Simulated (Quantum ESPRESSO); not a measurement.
The system is MnNi3.

```xyz
4
Lattice="3.5930 0.0000 0.0000 0.0000 3.5930 0.0000 0.0000 0.0000 3.5930" Properties=species:S:1:pos:R:3 pbc="T T T"
Ni    1.7965    1.7965    0.0000
Ni    1.7965    0.0000    1.7965
Ni    0.0000    1.7965    1.7965
Mn    0.0000    0.0000    0.0000
```

Base run:

```yaml
Program: Quantum ESPRESSO 7.5
Functional: PBEsol
Potentials_or_basis: GBRV 1.5 PBEsol
Cutoff: 612 eV
Density_cutoff: 4898 eV
k_mesh: 5 × 5 × 5
Occupations: fermi-dirac, width 0.05 eV
Spin: collinear spin, antiferromagnetic start
Starting_moments: "[1.0, -1.0, 1.0, -4.0] μB"
Hubbard_terms: Mn d U = 1 eV, Ni d U = 1 eV
```

Its results: band gap on the k mesh none (metal or under the smearing width); pressure -8.3 GPa; net moment -5.61 μB per cell; site moments Ni -0.70; Mn -3.56 μB.

Task: The run is repeated on the same cell with these changes: hubbard terms from Mn d U = 1 eV, Ni d U = 1 eV to none. What comes out?

Result: Band gap on the k mesh none (metal or under the smearing width); pressure -12.3 GPa; net moment -5.13 μB per cell; site moments Ni -0.64; Mn -3.23 μB.

Caveats: the U is typed as a test and isn't derived for this compound (some runs).

Wall time of the runs with 4 atoms in the input: PBEsol single point, 66 s; PBEsol+U single point, 76 s. They ran on 2 MPI ranks of Arm Neoverse V2. Launch command: `OMP_NUM_THREADS=1 mpirun -n 2 pw.x -nk 2 -in pw.in > pw.out`. The times give a sense of scale, and aren't a controlled comparison. The hosts were shared, so the times are rough.
